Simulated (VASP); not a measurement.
Crystal: Cd2SeS.

```
Cd Se S
1.0
     4.29765    0.00000    0.00000
    -2.14883    3.72188    0.00000
     0.00000    0.00000    7.00787
Cd Se S
2 1 1
Direct
  0.33333 0.66667 0.00964
  0.00000 0.00000 0.49023
  0.33333 0.66667 0.62575
  0.00000 0.00000 0.12238
```

The cell comes from a database or a generator and needn't be the stable form of this composition.

```yaml
Program: VASP 6.6.1
Task: single point
Functional: PBEsol
Potentials_or_basis: VASP PAW PBE potentials, release 64 (Cd, Se, S)
Cutoff: 520 eV
k_mesh: 7 × 7 × 4
Occupations: fermi-dirac, width 0.05 eV
Spin: no spin polarisation
```

On this cell: pressure -2.7 GPa; largest force 0.032 eV/Å; band gap on the k mesh 0.56 eV, direct.

The same run follows on a disturbed copy (atoms moved at random, drawn with an rms of 0.05 Å):

```
Cd Se S
1.0
     4.29765    0.00000    0.00000
    -2.14883    3.72188    0.00000
     0.00000    0.00000    7.00787
Cd Se S
2 1 1
Direct
  0.32589 0.66516 0.01239
  0.99756 0.00265 0.49591
  0.34341 0.66338 0.62425
  0.00780 0.99510 0.12121
```

Q: What changes?

A: The energy moves by +7.4 meV/atom; pressure -2.5 GPa; largest force 0.422 eV/Å; band gap on the k mesh 0.57 eV, direct.

Forces in eV/Å, atoms in the order of the input:
```
Cd   0.291 -0.080 -0.061
Cd   0.314 -0.083 -0.269
Se  -0.312  0.074  0.169
S   -0.292  0.088  0.161
```

Stress tensor (GPa, compression positive):
```
-2.23  0.14 -0.54
 0.14 -2.16  0.14
-0.54  0.14 -3.14
```

Caveats: the PAW data sets were made with another functional, which shifts forces and pressure a little.

Of two timed runs behind this (PBEsol single point; inputs of 4 atoms), the shorter took 31 s of wall time and the longer 1.7 min, on one MPI rank of Intel Xeon 6975P-C (Granite Rapids). Launch command: `mpirun -np 1 vasp_std > vasp.out`. The hosts were shared with other jobs, which can slow a run.
